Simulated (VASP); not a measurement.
Crystal: BPO4.

```
P O B
1.0
    -2.16600    2.16600    3.32000
     2.16600   -2.16600    3.32000
     2.16600    2.16600   -3.32000
P O B
1 4 1
Direct
  0.00000 0.00000 0.00000
  0.00700 0.60900 0.87800
  0.87100 0.99300 0.60200
  0.73100 0.12900 0.12200
  0.39100 0.26900 0.39800
  0.75000 0.25000 0.50000
```

Base run:

- Program: VASP 6.6.1
- Functional: SCAN
- Potentials or basis: VASP PAW PBE potentials, release 64 (P, O, B)
- Cutoff: 520 eV
- k mesh: 9 × 9 × 9
- Occupations: fermi-dirac, width 0.05 eV
- Spin: no spin polarisation

Its results: band gap on the k mesh 8.10 eV, indirect (least direct gap 8.31 eV); pressure 0.0 GPa; largest force 1.746 eV/Å.

Question: After a change of settings the same cell gave: band gap on the k mesh 8.19 eV, indirect (least direct gap 8.40 eV); pressure 1.2 GPa; largest force 1.787 eV/Å. Which change was it?
A. functional from SCAN to r2SCAN
B. functional from SCAN to rSCAN; further incar settings from ALGO = Normal; EDIFF = 1e-06; NBANDS = 25 to ALGO = Normal; EDIFF = 1e-06
C. functional from SCAN to TPSS

Answer: A.

Caveats: the PAW data sets were made with another functional, which shifts forces and pressure a little.

Wall-clock times with 6 atoms in the input: rSCAN band structure, 14 min; r2SCAN band structure, 18 min; TPSS band structure, 19 min; SCAN band structure, 20 min. They ran on one MPI rank of Intel Xeon Platinum 8559C (Emerald Rapids). Launch command: `mpirun -np 1 vasp_std > vasp.out`. This isn't a like-for-like benchmark. The hosts were shared with other jobs, which can slow a run.
